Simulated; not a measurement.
Geometry optimisation: input, command and trajectory.

```yaml
crystal:
  lattice:
    - [-1.5575, 1.5575, 8.465]
    - [1.5575, -1.5575, 8.465]
    - [1.5575, 1.5575, -8.465]
  atoms:
    - { symbol: B, position: [0.352, 0.352, 0.0] }
    - { symbol: B, position: [0.102, 0.602, 0.5] }
    - { symbol: B, position: [0.398, 0.898, 0.5] }
    - { symbol: B, position: [0.648, 0.648, 0.0] }
    - { symbol: W, position: [0.197, 0.197, 0.0] }
    - { symbol: W, position: [0.947, 0.447, 0.5] }
    - { symbol: W, position: [0.553, 0.053, 0.5] }
    - { symbol: W, position: [0.803, 0.803, 0.0] }
basis:
  ecutwfc: 420
kpoints:
  mp_grid: { grid: [8, 8, 8] }
hamiltonian:
  xc: pbe
scf:
  occupations: { method: gaussian, width: 0.1 }
  lower_state_search: "off"
output:
  forces: true
  stress: true
  eigenvalues: true
relax:
  adjacent_minimum: "off"
  f_tol: 0.04
  max_steps: 70
  cell: { stress_tol: 0.4 }
```

```bash
dft run input.yaml --threads 1 --pin off --max-ram 2560MiB --backend cpu --events-out ev --progress --plain --runs-dir out
```

Theory: DFT PBE, scalar-relativistic, plane waves, PAW.

Of 6 frames 6 are shown, positions in Å and forces in eV/Å; the SCF threshold varies from step to step. Steps run on the plane waves of an earlier cell, with a Pulay correction in the pressure. The basis is chosen afresh for the last frame, the zero of the energies, and at times for earlier ones too; energy and pressure step there, also at an unchanged geometry.

```xyz
8
Lattice="-1.5575 1.5575 8.4650 1.5575 -1.5575 8.4650 1.5575 1.5575 -8.4650" Properties=species:S:1:pos:R:3:forces:R:3 pbc="T T T" step=1 free_energy_over_end_meV_per_atom=70.53 pressure_GPa=11.02
B     0.0000    0.0000    5.9594    0.0000    0.0000   -2.0168
B     1.5575    0.0000    1.7269    0.0000    0.0000   -2.0168
B     1.5575    0.0000    6.7381    0.0000    0.0000    2.0168
B     0.0000    0.0000   10.9706    0.0000    0.0000    2.0168
W     0.0000    0.0000    3.3352    0.0000    0.0000    0.4742
W     0.0000    1.5575    7.5677    0.0000    0.0000    0.4742
W     0.0000    1.5575    0.8973    0.0000    0.0000   -0.4742
W     0.0000    0.0000   13.5948    0.0000    0.0000   -0.4742
8
Lattice="-1.5649 1.5649 8.6587 1.5649 -1.5649 8.6587 1.5649 1.5649 -8.6587" Properties=species:S:1:pos:R:3:forces:R:3 pbc="T T T" step=2 free_energy_over_end_meV_per_atom=30.28 pressure_GPa=-1.72
B     0.0000    0.0000    6.0548    0.0000    0.0000   -1.1393
B     1.5649    0.0000    1.7255    0.0000    0.0000   -1.1393
B     1.5649    0.0000    6.9332    0.0000    0.0000    1.1393
B     0.0000    0.0000   11.2625    0.0000    0.0000    1.1393
W     0.0000    0.0000    3.4036    0.0000    0.0000    0.2847
W     0.0000    1.5649    7.7329    0.0000    0.0000    0.2847
W     0.0000    1.5649    0.9258    0.0000    0.0000   -0.2847
W     0.0000    0.0000   13.9138    0.0000    0.0000   -0.2847
8
Lattice="-1.5679 1.5679 8.5463 1.5679 -1.5679 8.5463 1.5679 1.5679 -8.5463" Properties=species:S:1:pos:R:3:forces:R:3 pbc="T T T" step=3 free_energy_over_end_meV_per_atom=3.26 pressure_GPa=-0.52
B     0.0000    0.0000    5.9089    0.0000    0.0000   -0.3128
B     1.5679    0.0000    1.6357    0.0000    0.0000   -0.3128
B     1.5679    0.0000    6.9106    0.0000    0.0000    0.3128
B     0.0000    0.0000   11.1837    0.0000    0.0000    0.3128
W     0.0000    0.0000    3.3702    0.0000    0.0000   -0.1203
W     0.0000    1.5679    7.6434    0.0000    0.0000   -0.1203
W     0.0000    1.5679    0.9029    0.0000    0.0000    0.1203
W     0.0000    0.0000   13.7224    0.0000    0.0000    0.1203
8
Lattice="-1.5754 1.5754 8.4505 1.5754 -1.5754 8.4505 1.5754 1.5754 -8.4505" Properties=species:S:1:pos:R:3:forces:R:3 pbc="T T T" step=4 free_energy_over_end_meV_per_atom=0.88 pressure_GPa=0.13
B     0.0000    0.0000    5.8104    0.0000    0.0000   -0.0240
B     1.5754    0.0000    1.5851    0.0000    0.0000   -0.0240
B     1.5754    0.0000    6.8654    0.0000    0.0000    0.0240
B     0.0000    0.0000   11.0907    0.0000    0.0000    0.0240
W     0.0000    0.0000    3.3218    0.0000    0.0000    0.1948
W     0.0000    1.5754    7.5471    0.0000    0.0000    0.1948
W     0.0000    1.5754    0.9035    0.0000    0.0000   -0.1948
W     0.0000    0.0000   13.5793    0.0000    0.0000   -0.1948
8
Lattice="-1.5715 1.5715 8.4892 1.5715 -1.5715 8.4892 1.5715 1.5715 -8.4892" Properties=species:S:1:pos:R:3:forces:R:3 pbc="T T T" step=5 free_energy_over_end_meV_per_atom=0.23 pressure_GPa=0.08
B     0.0000    0.0000    5.8384    0.0000    0.0000    0.0032
B     1.5715    0.0000    1.5938    0.0000    0.0000    0.0032
B     1.5715    0.0000    6.8953    0.0000    0.0000   -0.0032
B     0.0000    0.0000   11.1399    0.0000    0.0000   -0.0032
W     0.0000    0.0000    3.3419    0.0000    0.0000    0.0077
W     0.0000    1.5715    7.5865    0.0000    0.0000    0.0077
W     0.0000    1.5715    0.9026    0.0000    0.0000   -0.0077
W     0.0000    0.0000   13.6364    0.0000    0.0000   -0.0077
8
Lattice="-1.5715 1.5715 8.4892 1.5715 -1.5715 8.4892 1.5715 1.5715 -8.4892" Properties=species:S:1:pos:R:3:forces:R:3 pbc="T T T" step=6 free_energy_over_end_meV_per_atom=0.00 pressure_GPa=0.08
B     0.0000    0.0000    5.8384    0.0000    0.0000    0.0035
B     1.5715    0.0000    1.5938    0.0000    0.0000    0.0035
B     1.5715    0.0000    6.8953    0.0000    0.0000   -0.0035
B     0.0000    0.0000   11.1399    0.0000    0.0000   -0.0035
W     0.0000    0.0000    3.3419    0.0000    0.0000    0.0074
W     0.0000    1.5715    7.5865    0.0000    0.0000    0.0074
W     0.0000    1.5715    0.9026    0.0000    0.0000   -0.0074
W     0.0000    0.0000   13.6364    0.0000    0.0000   -0.0074
```

The k mesh is coarse. Spin–orbit coupling is left out, which can shift energies with elements as heavy as these.

Cost: the PBE cell relaxation behind this (8 atoms in its input) took 87 s of wall time on one thread (processor not recorded). The program was a development build.
